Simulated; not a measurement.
Input of a run:

input.yaml

```yaml
crystal:
  lattice:
    - [0.0, 3.182, 3.182]
    - [3.182, 0.0, 3.182]
    - [3.182, 3.182, 0.0]
  atoms:
    - { symbol: Pt, position: [0.0, 0.0, 0.0] }
    - { symbol: In, position: [0.75, 0.75, 0.75] }
    - { symbol: In, position: [0.25, 0.25, 0.25] }
hamiltonian:
  xc: pbe
  pseudopotentials: { kind: paw }
kpoints:
  mp_grid: { grid: [7, 7, 7] }
scf:
  occupations: { method: gaussian, width: 0.05 }
output:
  forces: true
  stress: true
  eigenvalues: true
```

Potentials or basis: built-in PAW.

Command:

```sh
$ dft run input.yaml --threads 2 --pin off --max-ram 5632MiB --backend cpu --events-out ev --progress --plain --runs-dir out
```

Task: What does it give for the pressure?

Result: 5.6 GPa.

Task: Estimate the band gap on the k mesh.

Result: None (metal or under the smearing width).

Spin-orbit coupling is left out, which matters for the levels of Pt.

Cost: the PBE single point behind this (3 atoms in its input) took 0.91 s of wall time on 2 threads of Arm Neoverse V2, with a peak memory of 0.34 GiB. The host was shared, and the program was a development build.
